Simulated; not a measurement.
Does relaxation matter for the field gradients of Ca4Al6WO16?

Start: a COD entry, taken as it stands.

Space group I-43m (No. 217); a = 9.2900 Å.

```
site  Wyckoff  site symmetry       x       y       z
  Ca       8c            .3m  0.2400  0.2400  0.2400
  Al      12d           -4..  0.2500  0.5000  0.0000
   W       2a           -43m  0.0000  0.0000  0.0000
 O12      24g            ..m  0.1400  0.4500  0.1400
 O24       8c            .3m  0.3800  0.3800  0.3800
```

One atom of each set is listed; the run and its k-mesh use a cell of 27 atoms with edges of 8.05, 8.05, 8.05 Å.

Computed with an electronic-structure code: DFT, PBE, plane waves and PAW, scalar-relativistic, 420 eV cutoff, Γ-centred 4×4×4 k-points, Fermi–Dirac smearing 0.02 eV.

The largest force at the start is 5.1 eV/Å. Relaxing the ions at fixed cell moves them by 0.154 Å at most (atom 23, O) and 0.124 Å rms. End positions:

Ca (0.2467, 0.2467, 0.2467)
Al (0.2500, 0.5000, 0.0000)
W (0.0000, 0.0000, 0.0000)
O12 (0.1517, 0.4496, 0.1517)
O24 (0.3891, 0.3891, 0.3891)

```json
{"site": "Ca", "moved (Å)": "0.108", "first shell before": "4 O at 2.25–2.35 Å", "first shell after": "4 O at 2.26–2.29 Å", "V_zz before (10²¹ V/m²)": "3.34", "η before": "0.00"}
{"site": "Al", "moved (Å)": "0.000", "first shell before": "4 O at 1.72 Å", "first shell after": "4 O at 1.74 Å", "V_zz before (10²¹ V/m²)": "-0.78", "η before": "0.00"}
{"site": "O12", "moved (Å)": "0.154", "first shell before": "2 Al at 1.72 Å, angle 146°", "first shell after": "2 Al at 1.74 Å, 1 Ca at 2.26 Å", "V_zz before (10²¹ V/m²)": "-2.60", "η before": "0.99"}
{"site": "O24", "moved (Å)": "0.146", "first shell before": "1 W at 1.93 Å, 1 Ca at 2.25 Å, angle 180°", "first shell after": "1 W at 1.79 Å, 1 Ca at 2.29 Å, angle 180°", "V_zz before (10²¹ V/m²)": "3.28", "η before": "0.00"}
```

Question: How do the gradients change?

Answer: 

```
site  V_zz after  η after  change of V_zz
  Ca        4.34     0.00           +1.00
  Al        0.99     0.00           +1.77
 O12        2.84     0.48               –
 O24        1.32     0.00           -1.96
```

The largest change of V_zz along a kept axis is on O24, from 3.28 to 1.32. In per cent, |V_zz| changes by +30 on Ca, -60 on O (all sites that start above 0.5, bar those whose gradient vanishes or changes sign or whose main axis turns by over 40°). V_zz changes sign on Al (same axis). On O12 the largest principal value lies along another axis in the second run, so the two V_zz can't be compared directly. Sites without a gradient aren't listed. Forces this large mark an entry whose positions are poorly determined or wrongly transcribed.

Without spin–orbit coupling the gradients at and beside W can be off by some per cent, at some sites by more.
Before: The database positions are far from the calculated equilibrium, so these values describe the entry as written and may be far from the real compound's.
After: At this cell the principal stresses reach 5 GPa in size with PBE, which can matter for small gradients. The database positions were far from equilibrium, so the relaxed structure may not be the compound's real one.

Of two timed runs behind this (inputs of 27 atoms), the shorter took 27 s of wall time and the longer 90 s, on one thread of Intel Xeon Platinum 8559C (Emerald Rapids). Launch command: `dft run input.yaml --threads 1 --pin off --max-ram 3072MiB --backend cpu --events-out ev --progress --plain --runs-dir out`. The hosts were shared, and the program was a development build.
